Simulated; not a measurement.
How the vibrations of ZnNi change with volume

Computed with DFT PBEsol, scalar-relativistic, plane waves, PAW. Plane waves to 420 eV; Γ-centred k mesh 16×16×14; Fermi-Dirac smearing of 0.15 eV. No spin polarisation. Phonons by linear response, acoustic sum rule imposed.

Relaxed structure:
```yaml
crystal:
  lattice:
    - [2.66416, 0.00000, 0.00000]
    - [0.00000, 2.66416, 0.00000]
    - [0.00000, 0.00000, 3.23554]
  atoms:
    - { symbol: Zn, position: [0.50000, 0.50000, 0.50000] }
    - { symbol: Ni, position: [0.00000, 0.00000, 0.00000] }
```

In a metal, frequencies depend on the k mesh and the smearing, soft modes most. Spin polarisation was left out, and a magnetic state may lie lower.

Cells at 0.98 and 1.02 times the equilibrium volume were relaxed in shape and atoms as far as symmetry leaves them free; γ = −d ln ν / d ln V, modes matched by rank.

Problem. Give the optical frequencies at Γ (cm⁻¹) at the three volumes and the mode Grüneisen parameters.

Solution.
| 0.98 V | V | 1.02 V | γ | degeneracy |
| --- | --- | --- | --- | --- |
| 232 | 223 | 214 | 2.03 | 2 |
| 278 | 266 | 255 | 2.19 | 1 |

Problem. What pressures hold the two strained cells, and what bulk modulus follows?

Solution. 3.63 GPa at 0.98 V and -3.23 GPa at 1.02 V, so B = −dP/d ln V ≈ 172 GPa.

Wall times, where recorded: PBEsol fixed-volume relaxation (2 runs, 2 atoms), 35 to 36 s each; PBEsol cell relaxation (2 atoms), 59 s; PBEsol phonon run (3 runs), 1.9 to 2.2 min each. They ran on one thread of Arm Neoverse V2. The times give a sense of scale, and aren't a controlled comparison. The hosts were shared with other jobs. The program was a development build.
